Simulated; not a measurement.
# TlCl under changes of volume

One of the cells (28.179 Å³/atom); the others are scaled copies at fixed shape and fractional positions:

```
CELL_PARAMETERS angstrom
3.83400 0.00000 0.00000
0.00000 3.83400 0.00000
0.00000 0.00000 3.83400
ATOMIC_POSITIONS crystal
Tl 0.00000 0.00000 0.00000
Cl 0.50000 0.50000 0.50000
```

```yaml
Program: an electronic-structure code
Functional: PBE
Potentials_or_basis: all-electron LAPW, scalar-relativistic
Cutoff: 157 eV (chosen from the basis error)
Basis_error_allowed: 0.0005 eV/atom
k_mesh: 7 × 7 × 7
Occupations: fermi-dirac, width 0.05 eV
Spin: no spin polarisation
```

```tsv
volume (Å³/atom)	energy over the lowest point (meV/atom)	pressure (GPa)	gap on the mesh (eV)
26.488	29.24	3.3	2.45
27.052	18.89	2.6	2.48
27.615	11.08	1.9	2.51
28.179	5.52	1.3	2.54
28.743	1.96	0.7	2.56
29.306	?	?	?
29.870	0.00	-0.2	2.61
```

Problem. What does the run at 29.306 Å³/atom give?

Solution. Energy over the lowest point 0.18 meV/atom; pressure 0.3 GPa; gap on the mesh 2.59 eV.

Worked out: A Birch-Murnaghan fit of order 3 (a polynomial in V^(-2/3)) to the other rows has its minimum at 29.66 Å³/atom with B0 = V·E''(V) = 22 GPa and B' = 5.1. It gives 0.19 meV/atom at 29.306 Å³/atom, against the run's 0.18, and -dE/dV = 0.3 GPa, against 0.3. A straight line through the other rows of the gap, of slope 1.33 eV per unit of ln V (its deformation potential), gives 2.59 eV, against the run's 2.59.

Energies are extrapolated to zero smearing.

Caveats: spin-orbit coupling is left out, which as a rule narrows the gap of such compounds by several tenths of an eV; an odd mesh through Γ misses points on the zone boundary, where band edges often lie.

Timing: 7 timed runs behind this (PBE single point; inputs of 2 atoms) took 2.1 to 2.3 s of wall time each (median 2.2 s), on one thread of AMD EPYC 9R45 (Zen 5). Launch command: `dft run input.yaml --threads 1 --pin off --max-ram 3072MiB --backend cpu --events-out ev --progress --plain --runs-dir out`. The hosts were shared, and the program was a development build.
